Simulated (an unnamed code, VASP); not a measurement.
One calculation of GaAs, two programs

```xyz
4
Lattice="3.9936 0.0000 0.0000 -1.9968 3.4586 0.0000 0.0000 0.0000 6.5861" Properties=species:S:1:pos:R:3 pbc="T T T"
As    1.9968    1.1529    5.7564
As    0.0000    2.3057    2.4633
Ga    1.9968    1.1529    3.2929
Ga    0.0000    2.3057    6.5860
```

Measurements of this composition are mostly on another form, of space group No. 216.

Alike in both runs: task single point; functional PBE; k mesh 8 × 8 × 4; occupations gaussian, width 0.021 eV; no spin polarisation.

```csv
,VASP,unnamed code
version,VASP 6.6.1,unnamed code
potentials or method,"VASP PAW PBE potentials, release 64 (As, Ga_d)",unnamed-code PAW
plane-wave cutoff (eV),520,420
valence electrons in the cell,36,56
```

```csv
,VASP,unnamed code,unnamed code less VASP
gap on the k mesh at the Fermi level (eV),0.47,0.47,-0.004
least direct gap on the mesh (eV),0.47,0.47,-0.004
pressure (GPa),2.9,2.7,-0.19
largest component of the traceless stress (GPa),0.07,0.08,+0.005
rms of the force components (eV/Å),0.009,0.008,-0.0005
```

Atom by atom the forces differ by 0.000 eV/Å (rms over components). With one functional, cell and mesh, what is left measures potentials, basis and numerics. The two sets of potentials don't hold the same shells in valence.

A k mesh can miss the band edges.

Run times:

|  | VASP | unnamed code |
| --- | --- | --- |
| wall time | not given | 8.8 s |
| run on | 1 core | 2 threads |
| processor | AMD EPYC 7571 | Intel Xeon at 2.5 GHz (Skylake/Cascade Lake) |
| launch command | `mpirun -np 1 vasp_std > vasp.out` | `dft run input.yaml --threads 2 --pin off --max-ram 5632MiB --backend cpu --events-out ev --progress --plain --runs-dir out` |

Each run was timed once on a shared host, so it is rough. A run may also have computed things that aren't shown. The unnamed code was a development build.
